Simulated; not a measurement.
RbAu: pressure against volume

RbAu, Pm-3m, a = 4.098 Å. The structure is a COD entry; whether it is the stable form wasn't checked. The program: r2SCAN, PAW, 500 eV, Γ-centred 10×10×10 mesh on 2 atoms, Gaussian smearing 0.02 eV; no spin polarisation. Symmetry fixes shape and atoms, so the cell is only scaled; pressure is positive in compression.

| V (Å³/atom) | P (GPa) |
| --- | --- |
| 30.281 | ? |
| 31.313 | 1.89 |
| 32.345 | 1.14 |
| 33.378 | 0.51 |
| 34.410 | -0.01 |
| 35.442 | -0.45 |
| 36.475 | -0.81 |
| 37.851 | -1.21 |

Question: Take V0 = 34.410 Å³/atom, count pressures from its P0 = -0.01 GPa, fit the third-order Birch–Murnaghan form to the other rows, and predict the missing pressure.

Answer: With the Eulerian strain f = ½[(V0/V)^(2/3) − 1] and y = (P − P0)/[3f(1 + 2f)^(5/2)], the form is the line y = B0 + 1.5 B0 (B0′ − 4) f. Rows (f, y): 0.03245, 16.68; 0.02106, 16.42; 0.01025, 16.07; -0.00975, 15.80; -0.01905, 15.43; -0.03078, 15.23. Means f = 0.0006967, y = 15.938; Σ(Δf)² = 0.003004, ΣΔfΔy = 0.06840; the slope is their ratio. y = 15.92 + 22.77 f GPa, so B0 = 15.9 GPa and B0′ = 4 + 2 × (22.77)/(3 × 15.92) = 4.95. At V = 30.281, f = 0.04448, y = 16.933 and P = 2.79 GPa. The run gave 2.79 GPa, the same to the digits shown.

Spin–orbit coupling is left out, which can shift energies with elements as heavy as these.

Wall-clock times with 2 atoms in the input, where recorded: r2SCAN single point (7 runs), 6.9 to 8.1 s each on one thread of Arm Neoverse V2; r2SCAN cell relaxation, 19 s on one thread of Arm Neoverse V1. The times give a sense of scale, and aren't a controlled comparison. The hosts were shared, so the times are rough. The program was a development build.
